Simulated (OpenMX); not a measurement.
# Bi (Im-3m) in OpenMX: a series of runs

The runs below take Bi through band structure, single point, equation of state, with PBE.

Everything below comes from runs of OpenMX 3.8.5. Logs are shortened: lines on timing, memory, paths and dates and some standing lists are left out, and cuts for length are marked.

**1. The structure**

It takes space group Im-3m (No. 229, cubic). The conventional cell has a = 3.963 Å, b = 3.963 Å, c = 3.963 Å, α = 90.00°, β = 90.00°, γ = 90.00°. Bi (site symmetry m-3m) is surrounded by 8 Bi at 3.43 Å.

This isn't the form of Bi at room conditions, which is rhombohedral.

**2. Band structure, PBE**

The input, Bi.dat:

```
System.CurrrentDirectory             ./
System.Name                          Bi
DATA.PATH                            ./DFT_DATA13
level.of.stdout                      1
level.of.fileout                     0
Species.Number                       1
<Definition.of.Atomic.Species
  Bi  Bi8.0-s3p2d2f2         Bi_PBE13
Definition.of.Atomic.Species>

Atoms.Number                         1
Atoms.SpeciesAndCoordinates.Unit     FRAC
<Atoms.SpeciesAndCoordinates
    1  Bi    0.0000000000    0.0000000000    0.0000000000   7.500  7.500
Atoms.SpeciesAndCoordinates>

Atoms.UnitVectors.Unit               Ang
<Atoms.UnitVectors
    -1.9814305318    1.9814305318    1.9814305318
     1.9814305318   -1.9814305318    1.9814305318
     1.9814305318    1.9814305318   -1.9814305318
Atoms.UnitVectors>

scf.XcType                           GGA-PBE
scf.SpinPolarization                 off
scf.ElectronicTemperature            580.226
scf.energycutoff                     500.0
scf.maxIter                          100
scf.EigenvalueSolver                 band
scf.Kgrid                            9 9 9
scf.Mixing.Type                      rmm-diisk
scf.Init.Mixing.Weight               0.05
scf.Min.Mixing.Weight                0.001
scf.Max.Mixing.Weight                0.3
scf.Mixing.History                   25
scf.Mixing.StartPulay                8
scf.criterion                        1.0e-8
scf.stress.tensor                    on
MD.Type                              nomd
Band.dispersion                      on
Band.Nkpath                          6
<Band.kpath
   13   0.000000  0.000000  0.000000    0.500000 -0.500000  0.500000  G H
    9   0.500000 -0.500000  0.500000    0.000000  0.000000  0.500000  H N
    9   0.000000  0.000000  0.500000    0.000000  0.000000  0.000000  N G
   11   0.000000  0.000000  0.000000    0.250000  0.250000  0.250000  G P
   11   0.250000  0.250000  0.250000    0.500000 -0.500000  0.500000  P H
    6   0.250000  0.250000  0.250000    0.000000  0.000000  0.500000  P N
Band.kpath>
```

Potentials or basis: OpenMX 2013 PBE set, Bi8.0-s3p2d2f2, grid cutoff 500 Ry.

Command:

```sh
openmx Bi.dat -nt 1 > Bi.std
```

Bi.out:

```text
Required cutoff energy (Ryd) for 3D-grids = 500.0000
      Used cutoff energy (Ryd) for 3D-grids = 456.1623, 456.1623, 456.1623
  Num. of grids of a-, b-, and c-axes = 36, 36, 36

  Num.Grid1.    36
  Num.Grid2.    36
  Num.Grid3.    36

  Cell_Volume =    209.987310346511 (Bohr^3)
  GridVol     =      0.004500756823 (Bohr^3)
  Cell vectors (bohr) of the grid cell (gtv)
    gtv_a = -0.104010021403,  0.104010021403,  0.104010021403
    gtv_b =  0.104010021403, -0.104010021403,  0.104010021403
    gtv_c =  0.104010021403,  0.104010021403, -0.104010021403
    |gtv_a| =  0.180150641566
    |gtv_b| =  0.180150641566
    |gtv_c| =  0.180150641566

***********************************************************

***********************************************************
                  SCF history at MD= 1
***********************************************************

   SCF=   1  NormRD=  1.000000000000  Uele= -11.308127062298
   SCF=   2  NormRD=  0.304964815183  Uele= -11.331282837527
   SCF=   3  NormRD=  0.282408059857  Uele= -11.353267328939
   SCF=   4  NormRD=  0.169784252330  Uele= -11.463792296642
   SCF=   5  NormRD=  0.103765729744  Uele= -11.528311320112
   SCF=   6  NormRD=  0.064628702767  Uele= -11.566097220406
   SCF=   7  NormRD=  0.041110452129  Uele= -11.588292459618
   SCF=   8  NormRD=  0.026732556739  Uele= -11.601370114081
   SCF=   9  NormRD=  0.002950992691  Uele= -11.620756666672
   SCF=  10  NormRD=  0.000122159492  Uele= -11.620678276082
   SCF=  11  NormRD=  0.000003001948  Uele= -11.620688285597
   SCF=  12  NormRD=  0.000000488384  Uele= -11.620689285202
   SCF=  13  NormRD=  0.000000107773  Uele= -11.620689200163
   SCF=  14  NormRD=  0.000000033245  Uele= -11.620689171387
   SCF=  15  NormRD=  0.000000000780  Uele= -11.620689158417
   SCF=  16  NormRD=  0.000000000046  Uele= -11.620689158696

***********************************************************
        Total energy (Hartree) at MD = 1
***********************************************************

  Uele.        -11.620689158696

  Ukin.         39.361861099827
  UH0.        -749.626047737742
  UH1.           0.001966853957
  Una.         -32.866647883539
  Unl.          -5.785197900621
  Uxc0.         -7.628170984883
  Uxc1.         -7.628170984883
  Ucore.       688.248469903309
  Uhub.          0.000000000000
  Ucs.           0.000000000000
  Uzs.           0.000000000000
  Uzo.           0.000000000000
  Uef.           0.000000000000
  UvdW           0.000000000000
  Utot.        -75.921937634576

  Note:

  Utot = Ukin+UH0+UH1+Una+Unl+Uxc0+Uxc1+Ucore+Uhub+Ucs+Uzs+Uzo+Uef+UvdW

  Uene:   band energy
  Ukin:   kinetic energy
  UH0:    electric part of screened Coulomb energy
  UH1:    difference electron-electron Coulomb energy
  Una:    neutral atom potential energy
  Unl:    non-local potential energy
  Uxc0:   exchange-correlation energy for alpha spin
  Uxc1:   exchange-correlation energy for beta spin
  Ucore:  core-core Coulomb energy
  Uhub:   LDA+U energy
  Ucs:    constraint energy for spin orientation
  Uzs:    Zeeman term for spin magnetic moment
  Uzo:    Zeeman term for orbital magnetic moment
  Uef:    electric energy by electric field
  UvdW:   semi-empirical vdW energy

  (see also PRB 72, 045121(2005) for the energy contributions)

  Chemical potential (Hartree)      -0.149925712742

***********************************************************
           Eigenvalues (Hartree) of SCF KS-eq.
***********************************************************

   Chemical Potential (Hatree) =  -0.14992571274172
   Number of States            =  15.00000000000007
   Eigenvalues
              Up-spin           Down-spin

   kloop=0
   k1=  -0.44444 k2=  -0.44445 k3=  -0.44444

    1   -0.98467635016326  -0.98467635016326
    2   -0.98467629345718  -0.98467629345718
    3   -0.97928463060776  -0.97928463060776
    4   -0.97736032812857  -0.97736032812857
    5   -0.97736023919986  -0.97736023919986
    6   -0.47099881663653  -0.47099881663653
    7   -0.23675507628601  -0.23675507628601
    8   -0.23675411029965  -0.23675411029965
    9   -0.16999675497061  -0.16999675497061
   10    0.02485573243940   0.02485573243940
   11    0.02485656949494   0.02485656949494
   12    0.35057424535869   0.35057424535869
   13    0.43287697580700   0.43287697580700
   14    0.49591368250766   0.49591368250766
   15    0.49591509635932   0.49591509635932
   [... 18 higher levels ...]

   kloop=1
   k1=  -0.44444 k2=  -0.44445 k3=  -0.33333

    1   -0.98383524931359  -0.98383524931359
    2   -0.98322208458648  -0.98322208458648
    3   -0.98185945923764  -0.98185945923764
    4   -0.97856390431634  -0.97856390431634
    5   -0.97716327390413  -0.97716327390413
    6   -0.49414733850720  -0.49414733850720
    7   -0.27824649491301  -0.27824649491301
    8   -0.22110503348513  -0.22110503348513
    9   -0.10755968367784  -0.10755968367784
   10    0.07568161277821   0.07568161277821
   11    0.11165160725423   0.11165160725423
   12    0.23773059000022   0.23773059000022
   13    0.37661971072828   0.37661971072828
   14    0.47785579739626   0.47785579739626
   15    0.53301964851973   0.53301964851973
   [... 18 higher levels ...]

   [... 362 further k-points ...]

   kloop=364
   k1=   0.00000 k2=  -0.00000 k3=   0.00000

    1   -0.98469575671509  -0.98469575671509
    2   -0.98441287978860  -0.98441287978860
    3   -0.98441280553704  -0.98441280553704
    4   -0.97983326555230  -0.97983326555230
    5   -0.97983320372240  -0.97983320372240
    6   -0.64468198602492  -0.64468198602492
    7    0.03402600803588   0.03402600803588
    8    0.03418470992676   0.03418470992676
    9    0.03418477389650   0.03418477389650
   10    0.19118595737256   0.19118595737256
   11    0.23420493005256   0.23420493005256
   12    0.23420496405165   0.23420496405165
   13    0.23421881479543   0.23421881479543
   14    0.30649471437019   0.30649471437019
   15    0.30697690742047   0.30697690742047
   [... 18 higher levels ...]

***********************************************************
                   Mulliken populations
***********************************************************

  Total spin moment (muB)   0.000000000

                    Up spin      Down spin     Sum           Diff
      1   Bi      7.500000000  7.500000000  15.000000000   0.000000000

 Sum of MulP: up   =     7.50000 down          =     7.50000
              total=    15.00000 ideal(neutral)=    15.00000

  Decomposed Mulliken populations

    1   Bi          Up spin      Down spin     Sum           Diff
            multiple
  s           0    0.946480100  0.946480100   1.892960201   0.000000000
   sum over m      0.946480100  0.946480100   1.892960201   0.000000000
  s           1    0.050830121  0.050830121   0.101660241   0.000000000
   sum over m      0.050830121  0.050830121   0.101660241   0.000000000
  s           2   -0.003863794 -0.003863794  -0.007727588   0.000000000
   sum over m     -0.003863794 -0.003863794  -0.007727588   0.000000000
   sum over m+mul  0.993446427  0.993446427   1.986892854   0.000000000
  px          0    0.405822812  0.405822812   0.811645624   0.000000000
  py          0    0.405821704  0.405821704   0.811643408   0.000000000
  pz          0    0.405822875  0.405822875   0.811645751   0.000000000
   sum over m      1.217467391  1.217467391   2.434934783   0.000000000
  px          1   -0.008360664 -0.008360664  -0.016721328   0.000000000
  py          1   -0.008360759 -0.008360759  -0.016721519   0.000000000
  pz          1   -0.008360592 -0.008360592  -0.016721184   0.000000000
   sum over m     -0.025082015 -0.025082015  -0.050164031   0.000000000
   sum over m+mul  1.192385376  1.192385376   2.384770752   0.000000000
  d3z^2-r^2   0    0.999140135  0.999140135   1.998280270   0.000000000
  dx^2-y^2    0    0.999140151  0.999140151   1.998280303   0.000000000
  dxy         0    0.998917303  0.998917303   1.997834606   0.000000000
  dxz         0    0.998917320  0.998917320   1.997834640   0.000000000
  dyz         0    0.998917322  0.998917322   1.997834645   0.000000000
   sum over m      4.995032232  4.995032232   9.990064464   0.000000000
  d3z^2-r^2   1    0.041736417  0.041736417   0.083472834   0.000000000
  dx^2-y^2    1    0.041736677  0.041736677   0.083473354   0.000000000
  dxy         1    0.066961078  0.066961078   0.133922155   0.000000000
  dxz         1    0.066961041  0.066961041   0.133922081   0.000000000
  dyz         1    0.066961109  0.066961109   0.133922217   0.000000000
   sum over m      0.284356320  0.284356320   0.568712641   0.000000000
   sum over m+mul  5.279388552  5.279388552  10.558777104   0.000000000
  f5z^2-3r^2  0    0.006330049  0.006330049   0.012660099   0.000000000
  f5xz^2-xr^2 0    0.009504662  0.009504662   0.019009324   0.000000000
  f5yz^2-yr^2 0    0.009504668  0.009504668   0.019009335   0.000000000
  fzx^2-zy^2  0    0.011409395  0.011409395   0.022818790   0.000000000
  fxyz        0    0.007106592  0.007106592   0.014213184   0.000000000
  fx^3-3*xy^2 0    0.008234736  0.008234736   0.016469472   0.000000000
  f3yx^2-y^3  0    0.008234710  0.008234710   0.016469420   0.000000000
   sum over m      0.060324812  0.060324812   0.120649624   0.000000000
  f5z^2-3r^2  1   -0.004217048 -0.004217048  -0.008434096   0.000000000
  f5xz^2-xr^2 1   -0.003198762 -0.003198762  -0.006397523   0.000000000
  f5yz^2-yr^2 1   -0.003198763 -0.003198763  -0.006397526   0.000000000
  fzx^2-zy^2  1   -0.002587795 -0.002587795  -0.005175590   0.000000000
  fxyz        1   -0.005130622 -0.005130622  -0.010261244   0.000000000
  fx^3-3*xy^2 1   -0.003606091 -0.003606091  -0.007212183   0.000000000
  f3yx^2-y^3  1   -0.003606086 -0.003606086  -0.007212172   0.000000000
   sum over m     -0.025545167 -0.025545167  -0.051090334   0.000000000
   sum over m+mul  0.034779645  0.034779645   0.069559290   0.000000000

***********************************************************
       xyz-coordinates (Ang) and forces (Hartree/Bohr)
***********************************************************

<coordinates.forces
  1
    1    Bi     0.00000   0.00000   0.00000   0.000000000000  0.000000000000 -0.000000000000
coordinates.forces>

***********************************************************
       Fractional coordinates of the final structure
***********************************************************

     1     Bi     0.00000000000000   0.00000000000000   0.00000000000000
```

It took 81 s on 1 thread of Arm Neoverse V2, shared host; peak memory 1 GiB.

Results:

- Free energy: -2065.9451 eV
- Pressure: 1.4 GPa
- Band gap along the path: none (metal or under the smearing width)

Levels at the corners of the path, in eV from the Fermi level:
```tsv
point	band 4	band 5	band 6	band 7	band 8	band 9	band 10	band 11
Γ	-22.58	-22.58	-13.46	5.01	5.01	5.01	9.28	10.45
H	-22.51	-22.51	-8.23	-1.88	-1.87	-1.87	3.62	3.62
N	-22.58	-22.49	-10.36	-5.13	1.49	3.37	6.40	7.89
Γ	-22.58	-22.58	-13.46	5.01	5.01	5.01	9.28	10.45
P	-22.59	-22.59	-9.83	-2.36	-2.35	-2.35	15.36	15.37
H|P	-22.51	-22.51	-8.23	-1.88	-1.87	-1.87	3.62	3.62
N	-22.58	-22.49	-10.36	-5.13	1.49	3.37	6.40	7.89
```

Caveat: spin-orbit coupling is left out, which moves the levels of the heavy elements; the basis of atomic orbitals isn't converged, which shifts pressures, moduli and gaps.

**3. Single point, PBE, 31.12 Å³/atom**

Edit Bi.dat of step 2 so:

```diff
@@ -37,13 +37,2 @@
 scf.criterion                        1.0e-8
-scf.stress.tensor                    on
 MD.Type                              nomd
-Band.dispersion                      on
-Band.Nkpath                          6
-<Band.kpath
-   13   0.000000  0.000000  0.000000    0.500000 -0.500000  0.500000  G H
-    9   0.500000 -0.500000  0.500000    0.000000  0.000000  0.500000  H N
-    9   0.000000  0.000000  0.500000    0.000000  0.000000  0.000000  N G
-   11   0.000000  0.000000  0.000000    0.250000  0.250000  0.250000  G P
-   11   0.250000  0.250000  0.250000    0.500000 -0.500000  0.500000  P H
-    6   0.250000  0.250000  0.250000    0.000000  0.000000  0.500000  P N
-Band.kpath>
```

Potentials or basis: OpenMX 2013 PBE set, Bi8.0-s3p2d2f2, fixed grid of 36 × 36 × 36 points.

Command:

```sh
openmx Bi.dat -nt 1 > Bi.std
```

It took 75 s on 1 thread of Arm Neoverse V2, shared host; peak memory 1 GiB.

It converged, with:

```
Free energy            : -2065.9451 eV
Band gap on the k mesh : none (metal or under the smearing width)
```

Caveat: spin-orbit coupling is left out, which moves the levels of the heavy elements; the basis of atomic orbitals isn't converged, which shifts pressures, moduli and gaps.

**4. Single point, PBE, 30.49 Å³/atom (volume scaled by 0.98)**

Edit Bi.dat of step 3 so:

```diff
@@ -18,5 +18,5 @@
 <Atoms.UnitVectors
-    -1.9814305318    1.9814305318    1.9814305318
-     1.9814305318   -1.9814305318    1.9814305318
-     1.9814305318    1.9814305318   -1.9814305318
+    -1.9681319396    1.9681319396    1.9681319396
+     1.9681319396   -1.9681319396    1.9681319396
+     1.9681319396    1.9681319396   -1.9681319396
 Atoms.UnitVectors>
@@ -26,3 +26,2 @@
 scf.ElectronicTemperature            580.226
-scf.energycutoff                     500.0
 scf.maxIter                          100
@@ -38 +37,3 @@
 MD.Type                              nomd
+scf.Ngrid                            36 36 36
+scf.energycutoff                     500.0
```

Command:

```sh
openmx Bi.dat -nt 1 > Bi.std
```

It took 76 s on 1 thread of Arm Neoverse V2, shared host; peak memory 1 GiB.

The run converged. Its results:

```yaml
Free_energy: -2065.9372 eV
Band_gap_on_the_k_mesh: none (metal or under the smearing width)
```

Caveat: spin-orbit coupling is left out, which moves the levels of the heavy elements; the basis of atomic orbitals isn't converged, which shifts pressures, moduli and gaps.

**5. Single point, PBE, 31.74 Å³/atom (volume scaled by 1.02)**

Edit Bi.dat of step 4 so:

```diff
@@ -18,5 +18,5 @@
 <Atoms.UnitVectors
-    -1.9681319396    1.9681319396    1.9681319396
-     1.9681319396   -1.9681319396    1.9681319396
-     1.9681319396    1.9681319396   -1.9681319396
+    -1.9945529707    1.9945529707    1.9945529707
+     1.9945529707   -1.9945529707    1.9945529707
+     1.9945529707    1.9945529707   -1.9945529707
 Atoms.UnitVectors>
```

Command:

```sh
openmx Bi.dat -nt 1 > Bi.std
```

It took 75 s on 1 thread of Arm Neoverse V2, shared host; peak memory 0.88 GiB.

Results (log left out):

* Free energy: -2065.9483 eV
* Band gap on the k mesh: none (metal or under the smearing width)

Caveat: spin-orbit coupling is left out, which moves the levels of the heavy elements; the basis of atomic orbitals isn't converged, which shifts pressures, moduli and gaps.

**6. Single point, PBE, 29.87 Å³/atom (volume scaled by 0.96)**

Edit Bi.dat of step 5 so:

```diff
@@ -18,5 +18,5 @@
 <Atoms.UnitVectors
-    -1.9945529707    1.9945529707    1.9945529707
-     1.9945529707   -1.9945529707    1.9945529707
-     1.9945529707    1.9945529707   -1.9945529707
+    -1.9546511608    1.9546511608    1.9546511608
+     1.9546511608   -1.9546511608    1.9546511608
+     1.9546511608    1.9546511608   -1.9546511608
 Atoms.UnitVectors>
```

Potentials or basis: OpenMX 2013 PBE set, Bi8.0-s3p2d2f2, fixed grid of 36 × 36 × 36 points.

Command:

```sh
openmx Bi.dat -nt 1 > Bi.std
```

It took 80 s on 1 thread of Arm Neoverse V2, shared host; peak memory 1 GiB.

The run converged. Its results:

```yaml
Free_energy: -2065.9242 eV
Band_gap_on_the_k_mesh: none (metal or under the smearing width)
```

Caveat: spin-orbit coupling is left out, which moves the levels of the heavy elements; the basis of atomic orbitals isn't converged, which shifts pressures, moduli and gaps.

**7. Single point, PBE, 32.36 Å³/atom (volume scaled by 1.04)**

Edit Bi.dat of step 6 so:

```diff
@@ -18,5 +18,5 @@
 <Atoms.UnitVectors
-    -1.9546511608    1.9546511608    1.9546511608
-     1.9546511608   -1.9546511608    1.9546511608
-     1.9546511608    1.9546511608   -1.9546511608
+    -2.0075049763    2.0075049763    2.0075049763
+     2.0075049763   -2.0075049763    2.0075049763
+     2.0075049763    2.0075049763   -2.0075049763
 Atoms.UnitVectors>
```

Command:

```sh
openmx Bi.dat -nt 1 > Bi.std
```

It took 71 s on 1 thread of Arm Neoverse V2, shared host; peak memory 0.87 GiB.

It converged, with:

| Property | Result |
| --- | --- |
| Free energy | -2065.9476 eV |
| Band gap on the k mesh | none (metal or under the smearing width) |

Caveat: spin-orbit coupling is left out, which moves the levels of the heavy elements; the basis of atomic orbitals isn't converged, which shifts pressures, moduli and gaps.

**8. Single point, PBE, 29.25 Å³/atom (volume scaled by 0.94)**

Edit Bi.dat of step 7 so:

```diff
@@ -18,5 +18,5 @@
 <Atoms.UnitVectors
-    -2.0075049763    2.0075049763    2.0075049763
-     2.0075049763   -2.0075049763    2.0075049763
-     2.0075049763    2.0075049763   -2.0075049763
+    -1.9409818243    1.9409818243    1.9409818243
+     1.9409818243   -1.9409818243    1.9409818243
+     1.9409818243    1.9409818243   -1.9409818243
 Atoms.UnitVectors>
```

Command:

```sh
openmx Bi.dat -nt 1 > Bi.std
```

It took 91 s on 1 thread of Arm Neoverse V2, shared host; peak memory 1.1 GiB.

Results (log left out):

| Item | Value |
| --- | --- |
| Free energy | -2065.9057 eV |
| Band gap on the k mesh | none (metal or under the smearing width) |

Caveat: spin-orbit coupling is left out, which moves the levels of the heavy elements; the basis of atomic orbitals isn't converged, which shifts pressures, moduli and gaps.

**9. Single point, PBE, 32.98 Å³/atom (volume scaled by 1.06)**

Edit Bi.dat of step 8 so:

```diff
@@ -18,5 +18,5 @@
 <Atoms.UnitVectors
-    -1.9409818243    1.9409818243    1.9409818243
-     1.9409818243   -1.9409818243    1.9409818243
-     1.9409818243    1.9409818243   -1.9409818243
+    -2.0202919770    2.0202919770    2.0202919770
+     2.0202919770   -2.0202919770    2.0202919770
+     2.0202919770    2.0202919770   -2.0202919770
 Atoms.UnitVectors>
```

Potentials or basis: OpenMX 2013 PBE set, Bi8.0-s3p2d2f2, fixed grid of 36 × 36 × 36 points.

Command:

```sh
openmx Bi.dat -nt 1 > Bi.std
```

Run time: 71 s. Hardware: 1 thread of Arm Neoverse V2, shared host; peak memory 0.86 GiB.

Results (log left out):

```
Free energy            : -2065.9430 eV
Band gap on the k mesh : none (metal or under the smearing width)
```

Caveat: spin-orbit coupling is left out, which moves the levels of the heavy elements; the basis of atomic orbitals isn't converged, which shifts pressures, moduli and gaps.

**10. Equation of state, PBE**

No new run: the results of the series are fitted here.

It converged, with:

```yaml
Equilibrium_volume: 31.92 Å³/atom
Bulk_modulus: 53 GPa
Pressure_derivative_of_the_bulk_modulus: 4.4
```

Energy against volume, from the lowest point:
| volume (Å³/atom) | energy (meV/atom) |
| --- | --- |
| 29.250 | 42.68 |
| 29.872 | 24.10 |
| 30.495 | 11.12 |
| 31.117 | 3.25 |
| 31.739 | 0.00 |
| 32.362 | 0.79 |
| 32.984 | 5.30 |

Caveat: volumes in these bases differ from converged ones by about 1 %, for some elements by several; spin-orbit coupling is left out, which moves the levels of the heavy elements; the basis of atomic orbitals isn't converged, which shifts pressures, moduli and gaps.
